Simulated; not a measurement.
Sensitivity of the gradients in LiBH₄ to the input

Cell: a computed structure from the Materials Project (it need not be an observed phase), taken as it stands.

Space group Pnma (No. 62); a = 6.9508, b = 4.3380, c = 6.6204 Å.

```csv
site,Wyckoff,site symmetry,x,y,z
Li,4c,.m.,0.1598,0.2500,0.1091
B,4c,.m.,0.3035,0.2500,0.4283
H9,8d,1,0.3010,0.5253,0.9274
H17,4c,.m.,0.9082,0.2500,0.9244
H21,4c,.m.,0.3998,0.2500,0.2741
```

One atom of each set is listed.

Reference run. All values are calculated (DFT, PBE, plane waves and PAW, scalar-relativistic, 420 eV cutoff, Γ-centred 4×7×4 k-points, Fermi–Dirac smearing 0.02 eV), not measured.

(1) The input is changed as follows: `scf.convergence.dr2_threshold`: not typed → 1e-20; `scf.max_iter`: not typed → 60. What happens to V_zz (10²¹ V/m²) and η?

Answers

(1) 

| site | V_zz reference | η reference | V_zz changed | η changed |
| --- | --- | --- | --- | --- |
| Li | 0.033 | 0.51 | 0.033 | 0.51 |
| B | 0.15 | 0.27 | 0.15 | 0.27 |
| H9 | 1.79 | 0.15 | 1.79 | 0.15 |
| H17 | 1.75 | 0.02 | 1.75 | 0.02 |
| H21 | 1.70 | 0.27 | 1.70 | 0.27 |

All printed values agree. SCF iterations: 6 and 15. The changed input holds an SCF threshold far outside the usual range, which doesn't reach the result here.

On the reference run: The lattice is static: at room temperature BH₄ may turn and average the couplings of its hydrogen.

Time and hardware: of two timed runs behind this (inputs of 24 atoms), the shorter needed 21 s of wall time and the longer 28 s, on one thread of Intel Xeon Platinum 8259CL (Skylake/Cascade Lake). Launch command: `dft run input.yaml --threads 1 --pin off --max-ram 2560MiB --backend cpu --events-out ev --progress --plain --runs-dir out`. The hosts were shared, and the program was a development build.
